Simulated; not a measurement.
Runs of the program on TiClO. It takes space group Pmmn (No. 59, orthorhombic). Conventional cell: a = 3.380 Å, b = 3.790 Å, c = 8.030 Å, α = 90.00°, β = 90.00°, γ = 90.00°. Around Ti (site symmetry mm2) lie 2 O at 1.95 Å. Cl (site symmetry mm2) has 2 Ti at 2.32 Å as nearest neighbours. O (site symmetry mm2) has 2 Ti at 1.95 Å as nearest neighbours.

```csv
level,pressure (GPa),relaxed volume (Å³/atom),largest force (eV/Å)
PBEsol+D4,0.0,15.64,-
RPBE+D3(BJ),0.0,14.62,0.01
PBE+D4,0.0,(a),-
PBEsol+D3(BJ),0.0,14.99,0.01
```

Alike in all rows: task relaxation of cell and atoms; potentials or basis built-in PAW; no spin polarisation; cell relaxed; k mesh 8 × 7 × 4; cutoff (eV) 420; smearing fermi-dirac 0.05 eV.

Question: Fill in the values left out.

Answer: (a) 16.38.

Caveats: the plane-wave basis is chosen anew once the cell has moved, so the energies of steps on either side of that aren't comparable; the PAW data sets come from PBE, with cores solved anew for the run's functional, which leaves a small shift of forces and pressure (some runs); the volume moved by -15 % from the deposited cell, more than functionals usually miss (some runs); the volume moved by -13 % from the deposited cell, more than functionals usually miss (some runs).

Wall time of the runs with 6 atoms in the input: RPBE+D3(BJ) cell relaxation, 2.1 min; PBEsol+D3(BJ) cell relaxation, 2.1 min; PBE+D4 cell relaxation, 2.1 min; PBEsol+D4 cell relaxation, 2.6 min. They ran on 2 threads of Intel Xeon at 2.5 GHz (Skylake/Cascade Lake). This isn't a like-for-like benchmark. The hosts were shared, and the program was a development build.
